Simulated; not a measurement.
**OsCl₄, settings compared**

Input:

```yaml
crystal:
  lattice:
    - [3.988229, 4.187917, 0.0]
    - [3.988229, -4.187917, 0.0]
    - [0.0, 0.0, -3.581308]
  atoms:
    - { symbol: Cl, position: [0.1894, 0.8106, 0.5] }
    - { symbol: Cl, position: [0.8106, 0.1894, 0.5] }
    - { symbol: Os, position: [0.0, 0.0, 0.0] }
    - { symbol: Cl, position: [0.2852, 0.2852, 0.0] }
    - { symbol: Cl, position: [0.7148, 0.7148, 0.0] }
  symmetry: { tolerance: 0.0003 }
kpoints:
  mp_grid: { grid: [3, 3, 5], shift: [0, 0, 0] }
magnetization:
  spin_polarized: false
scf:
  occupations: { method: fermi_dirac }
hamiltonian:
  pseudopotentials: { kind: paw }
  xc: pbe
basis:
  ecutwfc: 420
output:
  forces: true
  stress: true
  eigenvalues: true
  write_density: true
  write_potential: true
  elf: true
  volumetric_format: npy
relax:
  max_steps: 40
  cell: {}
```

Launch command:

```bash
dft run input.yaml --threads 1 --pin off --max-ram 2560MiB --backend cpu --events-out ev --progress --plain --runs-dir out
```

Origin of the cell: a database entry, scaled a little.

The smearing width isn't typed, so it takes its default of 0.1 eV.

Output of this run (shortened):

```
Pseudopotentials: kind: paw
Pseudopotential: Cl, paw, valence charge 7, recommended cutoff 420 eV (normal), Cl.paw
Pseudopotential: Os, paw, valence charge 16, recommended cutoff 420 eV (normal), Os.paw
Functional definition: PBE
  exchange = pbe_x(kappa = kappa, mu = beta*pi^2/3)
  correlation = pbe_c(beta = beta)
Crystal: 5 atoms, lattice volume = 119.633 Å³
Basis set: ecut = 420 eV, 2335 PW (Γ), exchange–correlation on 80×80×48 points (8 copies of the dense FFT grid, shifted against one another)
Bands: 27, of which v1, the nominal top of the filled ones, is band 22 counted from 1 (21 counted from 0)
Symmetry: 8 space group operations
Space group: Cmmm (ITA 65), of the structure as read, at distance tolerance 1.5e-3 Å
k-points: 12 of 45
[… 4 lines left out …]
Initial density: superposition of atomic densities (neutral atoms: chi_scale 0, normalization atom), corrected by the library's trained network
Functional: x = pbe(κ = 0.804, μ = 0.219515), c = pbe(β = 0.066725)
SCF iter   1: F=—  HF=-15704.304457 eV  Δρ=1.62e-3  dr2=1.36e-3
SCF iter   2: F=—  HF=-15704.306048 eV  Δρ=1.56e-3  dr2=1.88e-3
SCF iter   3: F=—  HF=-15704.305693 eV  Δρ=5.57e-4  dr2=3.28e-4
SCF iter   4: F=—  HF=-15704.305645 eV  Δρ=2.24e-4  dr2=1.16e-4
SCF iter   5: F=—  HF=-15704.305641 eV  Δρ=1.54e-4  dr2=5.40e-5
SCF iter   6: F=—  HF=-15704.305594 eV  Δρ=6.76e-5  dr2=7.70e-6
SCF iter   7: F=—  HF=-15704.305593 eV  Δρ=1.36e-5  dr2=5.70e-7
SCF iter   8: F=-15704.305593 eV  HF=-15704.305593 eV  Δρ=4.12e-6  dr2=2.73e-8
relax step   1: F+E_penalty+E_count = -15704.305593 eV  Δ(F+E_penalty+E_count) = +0.000e0 eV  max|allowed force component| = 3.450e-1 eV/Å  Δτ_max = 0.0000 Å  P = +0.142 GPa  Ω = 119.633 Å³ […]
relax step   2: F+E_penalty+E_count = -15704.346276 eV  Δ(F+E_penalty+E_count) = -4.068e-2 eV  max|allowed force component| = 2.875e-1 eV/Å  Δτ_max = 0.1231 Å  P = +0.862 GPa  Ω = 131.613 Å³ […]
relax step   3: F+E_penalty+E_count = -15704.364162 eV  Δ(F+E_penalty+E_count) = -1.789e-2 eV  max|allowed force component| = 2.057e-2 eV/Å  Δτ_max = 0.0201 Å  P = +0.158 GPa  Ω = 132.617 Å³ […]
relax step   4: F+E_penalty+E_count = -15704.367427 eV  Δ(F+E_penalty+E_count) = -3.265e-3 eV  max|allowed force component| = 7.649e-3 eV/Å  Δτ_max = 0.0226 Å  P = +0.063 GPa  Ω = 135.198 Å³ […]
relax step   5: F+E_penalty+E_count = -15704.368233 eV  Δ(F+E_penalty+E_count) = -8.057e-4 eV  max|allowed force component| = 9.193e-3 eV/Å  Δτ_max = 0.0194 Å  P = -0.038 GPa  Ω = 137.737 Å³ […]
relax step   6: F+E_penalty+E_count = -15704.368275 eV  Δ(F+E_penalty+E_count) = -4.276e-5 eV  max|allowed force component| = 1.307e-2 eV/Å  Δτ_max = 0.0061 Å  P = +0.060 GPa  Ω = 138.164 Å³ […]
relax step   7: F+E_penalty+E_count = -15704.368292 eV  Δ(F+E_penalty+E_count) = -1.688e-5 eV  max|allowed force component| = 1.111e-3 eV/Å  Δτ_max = 0.0016 Å  P = -0.000 GPa  Ω = 138.348 Å³ […]
relax step   8: F+E_penalty+E_count = -15704.371159 eV  Δ(F+E_penalty+E_count) = -2.867e-3 eV  max|allowed force component| = 1.192e-3 eV/Å  Δτ_max = 0.0000 Å  P = +0.038 GPa  Ω = 138.348 Å³  stress off target by 6.34e-2 GPa […]
relax step   9: F+E_penalty+E_count = -15704.371416 eV  Δ(F+E_penalty+E_count) = -2.572e-4 eV  max|allowed force component| = 9.174e-4 eV/Å  Δτ_max = 0.0078 Å  P = +0.019 GPa  Ω = 139.577 Å³ […]
relax step  10: F+E_penalty+E_count = -15704.371471 eV  Δ(F+E_penalty+E_count) = -5.443e-5 eV  max|allowed force component| = 2.572e-3 eV/Å  Δτ_max = 0.0107 Å  P = +0.011 GPa  Ω = 141.114 Å³ […]
relax step  11: F+E_penalty+E_count = -15704.371656 eV  Δ(F+E_penalty+E_count) = -1.853e-4 eV  max|allowed force component| = 2.527e-3 eV/Å  Δτ_max = 0.0000 Å  P = +0.008 GPa  Ω = 141.114 Å³  stress off target by 1.14e-2 GPa […]
SCF 11 converged in 5 iterations: F = -15704.371656 eV  dr2 = 2.76e-11
basis re-selected at this cell: Δ(F+E_penalty+E_count) = -1.853e-4 eV, ΔP = -0.003 GPa vs the last step (what re-selecting the basis moved, of the pressure what is left beyond the Pulay corre […]
SCF converged after 5 iterations
Free energy (F): -15704.371656 eV
Harris-Foulkes:  -15704.371656 eV  (|F-HF|=3.46e-11)
Internal energy: -15704.143303 eV  (E = F + TS)
E sigma→0 (E₀):  -15704.257480 eV
Entropy (-TS):   -0.228352 eV (-45.670 meV/atom)
Fermi energy:    3.263350 eV
--- Per-component energies (eV) ---
  E_band       = -519.021877
  E_kinetic    = 1203.143134
  E_local      = -4300.426389  (includes V_loc(G=0)·N_el)
  E_nonlocal   = 111.910314
  E_hartree    = 1714.371801
  E_xc         = -690.767668
  E_vxc        = -766.131775  (∫ρ·V_xc dr)
  E_paw        = -11648.352984  (= ΣΔE_a)
  E_vpaw       = -196.261094  (= ΣTr[D̂ρ^β])
  E_aug_tail   = 0.000295  (compensation charges beyond the density's cutoff)
  E_ewald      = -2094.021806
  E_smearing   = -0.228352  (= −TS)
  Σ components = -15704.371656   (vs F -15704.371656, Δ=0.00e0)
--- Forces (eV/Å), atoms counted from 1 ---
  atom   1  Cl     0.000000     0.002107     0.000000
  atom   2  Cl     0.000000    -0.002107     0.000000
  atom   3  Os     0.000000     0.000000     0.000000
  atom   4  Cl     0.002527     0.000000     0.000000
  atom   5  Cl    -0.002527     0.000000     0.000000
  max |Σ_I F_I| component: 4.34e-19 eV/Å
--- Stress (GPa, compression-positive) ---
        0.008629       0.000000       0.000000
        0.000000       0.011430       0.000000
        0.000000       0.000000       0.003224
  P = ⅓ Tr σ = 0.0078 GPa (0.078 kbar)
--- Relaxed structure (9 steps of the walk, 9 accepted, 2 SCFs on fresh bases) ---
  F+E_penalty+E_count = -15704.371656 eV   max|allowed force component| = 2.527e-3 eV/Å   (the final SCF, on the basis selected at the relaxed cell)
  cell:  # Å, volume = 141.1138 Å³
    - [4.304380, 4.555882, 0.0]
    - [4.304380, -4.555882, 0.0]
    - [0.0, 0.0, -3.597961]
  atoms:
    - { symbol: Cl, position: [0.171138, 0.828862, 0.500000] }
    - { symbol: Cl, position: [0.828862, 0.171138, 0.500000] }
    - { symbol: Os, position: [0.0, 1.263e-19, 0.0] }
    - { symbol: Cl, position: [0.264459, 0.264459, 0.0] }
    - { symbol: Cl, position: [0.735541, 0.735541, 0.0] }
```

The same input was run again with these changes:

1. `scf.convergence.dr2_threshold` default → 1.0e-08; `basis.ecutwfc` 420 → "550 eV"; `scf.occupations.method` fermi_dirac → tetrahedron
2. `basis.ecutrho_ratio` default → 8; `scf.occupations.method` fermi_dirac → cold; `scf.occupations.width` default → 0.15
3. `scf.mixing.algorithm` default → broyden; `scf.mixing.beta` default → 0.7; `scf.mixing.ndim` default → 16

```json
{"run": "base", "end": "converged", "SCF iterations": "90", "volume (Å³/atom)": "28.22", "max force component (eV/Å)": "0.003", "moment (μB)": "–", "ΔE(σ→0) (meV/atom)": "0"}
{"run": "1", "end": "converged", "SCF iterations": "96", "volume (Å³/atom)": "26.61", "max force component (eV/Å)": "0.006", "moment (μB)": "–", "ΔE(σ→0) (meV/atom)": "3.12"}
{"run": "2", "end": "converged", "SCF iterations": "96", "volume (Å³/atom)": "26.85", "max force component (eV/Å)": "0.001", "moment (μB)": "–", "ΔE(σ→0) (meV/atom)": "5.34"}
{"run": "3", "end": "converged", "SCF iterations": "90", "volume (Å³/atom)": "28.22", "max force component (eV/Å)": "0.002", "moment (μB)": "–", "ΔE(σ→0) (meV/atom)": "0.00"}
```

Energies are compared only where functional, datasets, charge and starting cell are the same.

Run 1, 2 relaxed to another structure than the base run, so its differences aren't those of the setting alone.

Caveats of the base run: no moments, though an odd count or open d shells may carry them; no spin-orbit coupling, though heavy elements are present; the k mesh is coarse if the cell is a metal; the relaxation held the start's symmetry, so the end may be a saddle point.

Run 1: forces and stress under tetrahedra may miss the slope of the energy.

The base run ran for 40 s on 1 thread of Arm Neoverse V1, on a shared host, peak memory 0.38 GiB, from the program's own first density.
